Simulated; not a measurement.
BiTeBr (P3m1) from a database of computed structures, relaxed with r2SCAN+rVV10. It is trigonal, P3m1 (No. 156); a = 4.284 Å, c = 6.610 Å in the conventional setting, 35.02 Å³ an atom. Around Bi lie 3 Te at 3.02 Å and 3 Br at 3.10 Å; around Te lie 3 Bi at 3.02 Å; around Br lie 3 Bi at 3.10 Å.

The axes x, y and z are those of this cell:
```xyz
3
Lattice="4.2843 0.0000 0.0000 -2.1421 3.7103 0.0000 0.0000 0.0000 6.6097" Properties=species:S:1:pos:R:3 pbc="T T T"
Bi    0.0000    0.0000    0.0471
Te    0.0000    2.4735    1.7810
Br    2.1421    1.2368    4.7816
```

Unstrained: HSE06 gives an indirect gap of 1.698 eV, from k = (-0.052, 0.026, 1/2) to A; the least direct gap is 1.710 eV at A. Least and direct gap differ so little that the kind isn't settled. Meshes: HSE06 6×6×4. Strains are changes of length per length. After each strain the atoms were relaxed again with r2SCAN+rVV10 in this cell and within any symmetry left, so distortions that break it or need a larger cell weren't tested; points keep the names that they have in the unstrained zone. No spin polarisation and no zero-point or thermal motion.

Task: Estimate what uniaxial -4.95 % along z, other directions held does to the gap.

Result: HSE06: the gap goes from 1.698 to 1.489 eV (-0.209 eV); it turns from indirect ((-0.052, 0.026, 1/2) → A) to direct (A); least and direct gap lie within 0.04 eV, so its kind isn't settled.

Task: Estimate what epitaxial +0.73 % in the xy plane, free normal strain -0.68 % does to the gap.

Result: HSE06: the gap goes from 1.698 to 1.651 eV (-0.047 eV).

Spin-orbit coupling is left out; in compounds of Pb, Bi, Tl or Hg it can lower a gap by up to about 1 eV, split its edges or invert the bands.

Where an edge lies off the special points, it is a point of the mesh or the k point where a search put PBE's edge or least direct gap, reused for the other functionals, whose own edges may lie a little apart.

Coordinates of k points refer to the reciprocal vectors of the primitive cell of the runs.

The meshes of the hybrids are coarse, so their gaps aren't converged to the digits shown.

Cost: 3 timed runs behind this (HSE06 single point; inputs of 3 atoms) took 4.1 to 6 min of wall time each, on 4 threads of Intel Xeon at 2.5 GHz (Skylake/Cascade Lake). Launch command: `dft run input.yaml --threads 4 --pin off --max-ram 4608MiB --backend cpu --events-out ev --progress --plain --runs-dir out`. The hosts were shared, and the program was a development build.
